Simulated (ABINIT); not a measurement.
# TaN (Fm-3m) in ABINIT: reference runs

Aim: a first look at TaN with PBE, on the cell as given and on a disturbed one.

All numbers are computed with ABINIT 10.8.3 (patched build); they aren't measurements. Logs are shortened: lines on timing, memory, paths and dates and some standing lists are left out, and cuts for length are marked. The log counts tension as positive stress, the text compression.

### Step 1. The crystal as given

Symmetry: Fm-3m, No. 225, cubic system. The conventional cell has a = 4.423 Å, b = 4.423 Å, c = 4.423 Å, α = 90.00°, β = 90.00°, γ = 90.00°. Around Ta (site symmetry m-3m) lie 6 N at 2.21 Å. N (site symmetry m-3m) has 6 Ta at 2.21 Å as nearest neighbours.

The cell comes from a database or a generator and needn't be the stable form of this composition.

### Step 2. Single point, PBE

Input file run.abi:

```
# Pseudopotentials
pp_dirpath "./"
pseudos "Ta.GGA_PBE-JTH.xml, N.GGA_PBE-JTH.xml"

# Structure
structure "poscar:POSCAR"
natom 2

# Plane-wave basis
ecut 26.0
pawecutdg 48.0
pawxcdev 0

# k points
kptopt 1
ngkpt 10 10 10
nshiftk 1
shiftk 0.0 0.0 0.0

# Exchange and correlation
ixc 11

# Bands and occupations
nband 13
occopt 3
tsmear 0.00183747

# SCF cycle
nstep 100
tolvrs 1.0e-9

# Output
iomode 3
prtwf 0
prtden 0
prteig 0
prtebands 0
enunit 2
```

Input file POSCAR:

```
TaN
1.0
    0.0000000000      2.2113230000      2.2113230000
    2.2113230000      0.0000000000      2.2113230000
    2.2113230000      2.2113230000      0.0000000000
Ta N
1 1
Direct
    0.5000000000      0.5000000000      0.5000000000  Ta
    0.0000000000      0.0000000000      0.0000000000  N
```

Potentials or basis: JTH PAW PBE v2.0.

Started as:

```
> abinit run.abi > log 2>&1
```

run.abo:

```text
.Version 10.8.3 of ABINIT
 Symmetries : space group Fm -3 m (#225); Bravais cF (face-center cubic)
================================================================================
 Values of the parameters that define the memory need of the present run
     intxc =       0    ionmov =       0      iscf =      17    lmnmax =      18
     lnmax =       6     mgfft =      30  mpssoang =       3    mqgrid =    3001
     natom =       2  nloc_mem =       2    nspden =       1   nspinor =       1
    nsppol =       1      nsym =      48    n1xccc =       1    ntypat =       2
    occopt =       3   xclevel =       2
       mpw =         938          nfft =       27000          nkpt =          47
 PAW method is used; the additional fine FFT grid is defined by:
   mgfftf=        40    nfftf =     64000
================================================================================
================================================================================

--------------------------------------------------------------------------------
------------- Echo of variables that govern the present computation ------------
--------------------------------------------------------------------------------
 -outvars: echo values of preprocessed input variables --------
            acell      1.0000000000E+00  1.0000000000E+00  1.0000000000E+00 Bohr
              amu      1.80947900E+02  1.40067400E+01
             ecut      2.60000000E+01 Hartree
           enunit           2
              ixc          11
         kptrlatt       10    0    0      0   10    0      0    0   10
          kptrlen      5.90970835E+01
            natom           2
            nband          13
            ngfft          30      30      30
          ngfftdg          40      40      40
             nkpt          47
            nstep         100
             nsym          48
           ntypat           2
           occopt           3
        pawecutdg      4.80000000E+01 Hartree
         pawxcdev           0
           prtden           0
        prtebands           0
           prteig           0
            prtwf           0
            rprim      0.0000000000E+00  4.1787948459E+00  4.1787948459E+00
                       4.1787948459E+00  0.0000000000E+00  4.1787948459E+00
                       4.1787948459E+00  4.1787948459E+00  0.0000000000E+00
          spgroup         225
           tolvrs      1.00000000E-09
           tsmear      1.83747000E-03 Hartree
            typat      1  2
           useylm           1
           xangst      2.2113230000E+00  2.2113230000E+00  2.2113230000E+00
                       0.0000000000E+00  0.0000000000E+00  0.0000000000E+00
            xcart      4.1787948459E+00  4.1787948459E+00  4.1787948459E+00
                       0.0000000000E+00  0.0000000000E+00  0.0000000000E+00
             xred      5.0000000000E-01  5.0000000000E-01  5.0000000000E-01
                       0.0000000000E+00  0.0000000000E+00  0.0000000000E+00
[... 150 lines left out ...]
 cartesian forces (hartree/bohr) at end:
    1     -0.00000000000000    -0.00000000000000    -0.00000000000000
    2     -0.00000000000000    -0.00000000000000    -0.00000000000000
 frms,max,avg= 0.0000000E+00 0.0000000E+00   0.000E+00  0.000E+00  0.000E+00 h/b

 cartesian forces (eV/Angstrom) at end:
    1     -0.00000000000000    -0.00000000000000    -0.00000000000000
    2     -0.00000000000000    -0.00000000000000    -0.00000000000000
 frms,max,avg= 0.0000000E+00 0.0000000E+00   0.000E+00  0.000E+00  0.000E+00 e/A
 length scales=  1.000000000000  1.000000000000  1.000000000000 bohr
              =  0.529177210544  0.529177210544  0.529177210544 angstroms
 Fermi (or HOMO) energy (hartree) =   0.22585   Average Vxc (hartree)=  -0.48907
 Eigenvalues (hartree) for nkpt=  47  k points:
 kpt#   1, nband= 13, wtk=  0.00100, kpt=  0.0000  0.0000  0.0000 (reduced coord)
  -2.33308   -1.09144   -1.09144   -1.09144   -0.46250    0.08618    0.08618    0.08618
   0.14910    0.14910    0.14910    0.22713    0.22713
      occupation numbers for kpt#   1
   2.00000    2.00000    2.00000    2.00000    2.00000    2.00000    2.00000    2.00000
   2.00000    2.00000    2.00000    0.66660    0.66660
 prteigrs : prtvol=0 or 1, do not print more k-points.

 Fermi (or HOMO) energy (eV) =   6.14575   Average Vxc (eV)= -13.30820
 Eigenvalues (   eV  ) for nkpt=  47  k points:
 kpt#   1, nband= 13, wtk=  0.00100, kpt=  0.0000  0.0000  0.0000 (reduced coord)
 -63.48641  -29.69952  -29.69952  -29.69952  -12.58516    2.34519    2.34519    2.34519
   4.05728    4.05728    4.05728    6.18041    6.18041
 prteigrs : prtvol=0 or 1, do not print more k-points.

--- !EnergyTerms
iteration_state     : {dtset: 1, }
comment             : Components of total free energy in Hartree
kinetic             :  1.20291779825415E+01
hartree             :  8.12524983875635E+00
xc                  : -1.09183876033509E+01
Ewald energy        : -6.16881514544083E+01
psp_core            :  9.86716770776381E+00
local_psp           : -1.14077452705798E+01
PAW spherical_terms : -1.50705054265652E+01
internal            : -6.90631942258426E+01
'-kT*entropy'       : -2.16312879916336E-04
total_energy        : -6.90634105387225E+01
total_energy_eV     : -1.87931113963393E+03
...

--- !EnergyTermsDC
iteration_state     : {dtset: 1, }
comment             : '"Double-counting" decomposition of free energy'
band_energy         : -1.19322322027205E+01
Ewald energy        : -6.16881514544083E+01
psp_core            :  9.86716770776381E+00
xc_dc               : -1.17672798164938E+01
PAW spherical_terms :  6.45730915287391E+00
internal            : -6.90631866129850E+01
'-kT*entropy'       : -2.16312879916336E-04
total_energy_dc     : -6.90634029258649E+01
total_energy_dc_eV  : -1.87931093247752E+03
...

--- !EnergyTermsWithPAWCore
iteration_state     : {dtset: 1, }
comment             : 'Components of total free energy, including PAW core contributions'
Total energy        : -1.56597399268449E+04
Total energy DC     : -1.56597399192320E+04
Total energy (eV)   : -4.26123231660986E+05
Total energy DC (eV): -4.26123231453829E+05
...

 Cartesian components of stress tensor (hartree/bohr^3)
  sigma(1 1)=  5.30937159E-05  sigma(3 2)=  0.00000000E+00
  sigma(2 2)=  5.30937159E-05  sigma(3 1)=  0.00000000E+00
  sigma(3 3)=  5.30937159E-05  sigma(2 1)=  0.00000000E+00

-Cartesian components of stress tensor (GPa)         [Pressure= -1.5621E+00 GPa]
- sigma(1 1)=  1.56207105E+00  sigma(3 2)=  0.00000000E+00
- sigma(2 2)=  1.56207105E+00  sigma(3 1)=  0.00000000E+00
- sigma(3 3)=  1.56207105E+00  sigma(2 1)=  0.00000000E+00

== END DATASET(S) ==============================================================
================================================================================

 -outvars: echo values of variables after computation  --------
            acell      1.0000000000E+00  1.0000000000E+00  1.0000000000E+00 Bohr
           etotal     -6.9063402926E+01
            fcart     -0.0000000000E+00 -0.0000000000E+00 -0.0000000000E+00
                      -0.0000000000E+00 -0.0000000000E+00 -0.0000000000E+00
            rprim      0.0000000000E+00  4.1787948459E+00  4.1787948459E+00
                       4.1787948459E+00  0.0000000000E+00  4.1787948459E+00
                       4.1787948459E+00  4.1787948459E+00  0.0000000000E+00
           strten      5.3093715870E-05  5.3093715870E-05  5.3093715870E-05
                       0.0000000000E+00  0.0000000000E+00  0.0000000000E+00
           xangst      2.2113230000E+00  2.2113230000E+00  2.2113230000E+00
                       0.0000000000E+00  0.0000000000E+00  0.0000000000E+00
             xred      5.0000000000E-01  5.0000000000E-01  5.0000000000E-01
                       0.0000000000E+00  0.0000000000E+00  0.0000000000E+00
 Calculation completed.
```

Run time: 53 s. Hardware: 1 thread of Arm Neoverse N1, shared host; peak memory 0.12 GiB.

What came out:

```yaml
Free_energy: -1879.3109 eV
Pressure: -1.6 GPa
Band_gap_on_the_k_mesh: none (metal or under the smearing width)
Valence_electrons_inside_the_program's_atomic_spheres: Ta 10.70; N 2.54
```

### Step 3. Single point, PBE (atoms moved at random, drawn with an rms of 0.05 Å)

run.abi: that of step 2 with these lines changed.

```diff
@@ -5,4 +5,17 @@
 # Structure
-structure "poscar:POSCAR"
+acell 3.1272829774 3.1272829774 3.1272829774 Angstrom
+rprim
+     0.0000000000     0.7071067812     0.7071067812
+     0.7071067812     0.0000000000     0.7071067812
+     0.7071067812     0.7071067812     0.0000000000
+ntypat 2
+znucl 73 7
 natom 2
+typat 1 2
+xred
+     0.5135260000     0.4842130000     0.5289790000
+    -0.0129020000    -0.0147020000     0.0156950000
+chkprim 0
+chksymtnons 0
+tolsym 1.0e-6
 
@@ -25,3 +38,3 @@
 occopt 3
-tsmear 0.00183747
+tsmear 0.05 eV
 
@@ -34,5 +47,7 @@
 prtwf 0
-prtden 0
 prteig 0
 prtebands 0
-enunit 2
+prtden 1
+prtvha 1
+prtvclmb 1
+prtpot 1
```

Potentials or basis: JTH PAW PBE v2.0.

Started as:

```
> abinit run.abi > log 2>&1
```

run.abo:

```text
.Version 10.8.3 of ABINIT
 Symmetries : space group P1 (#  1); Bravais aP (primitive triclinic)
================================================================================
 Values of the parameters that define the memory need of the present run
     intxc =       0    ionmov =       0      iscf =      17    lmnmax =      18
     lnmax =       6     mgfft =      30  mpssoang =       3    mqgrid =    3001
     natom =       2  nloc_mem =       2    nspden =       1   nspinor =       1
    nsppol =       1      nsym =       1    n1xccc =       1    ntypat =       2
    occopt =       3   xclevel =       2
       mpw =         938          nfft =       27000          nkpt =         504
 PAW method is used; the additional fine FFT grid is defined by:
   mgfftf=        40    nfftf =     64000
================================================================================
================================================================================

--------------------------------------------------------------------------------
[... 264 lines left out ...]
- sigma(2 2)= -1.72560688E+00  sigma(3 1)=  7.69991667E-02
- sigma(3 3)= -1.11064654E-02  sigma(2 1)=  1.79461495E-01

== END DATASET(S) ==============================================================
================================================================================

 -outvars: echo values of variables after computation  --------
            acell      5.9097083455E+00  5.9097083455E+00  5.9097083455E+00 Bohr
           etotal     -6.9061851903E+01
            fcart     -4.0521285878E-03 -1.3268766828E-02 -8.5160706371E-03
                       4.0521285878E-03  1.3268766828E-02  8.5160706371E-03
            rprim      0.0000000000E+00  7.0710678120E-01  7.0710678120E-01
                       7.0710678120E-01  0.0000000000E+00  7.0710678120E-01
                       7.0710678120E-01  7.0710678120E-01  0.0000000000E+00
           strten      3.2182824924E-05 -5.8652185627E-05 -3.7750108463E-07
                       1.0990288539E-05  2.6171484820E-06  6.0997722347E-06
           xangst      2.2404947731E+00  2.3053152842E+00  2.2063231987E+00
                       2.1958437391E-03  6.1762251391E-03 -6.1041360093E-02
             xred      5.1352600000E-01  4.8421300000E-01  5.2897900000E-01
                      -1.2902000000E-02 -1.4702000000E-02  1.5695000000E-02
 Calculation completed.
```

Run time: 8.7 min. Hardware: 1 thread of Arm Neoverse N1, shared host; peak memory 0.33 GiB.

Results:

* Free energy: -1879.2687 eV
* Pressure: 0.3 GPa
* Largest force: 0.837 eV/Å
* Band gap on the k mesh: none (metal or under the smearing width)
* Valence electrons inside the program's atomic spheres: Ta 10.71; N 2.60

Forces in eV/Å, atoms in the order of the input:
```
Ta  -0.208 -0.682 -0.438
N    0.208  0.682  0.438
```
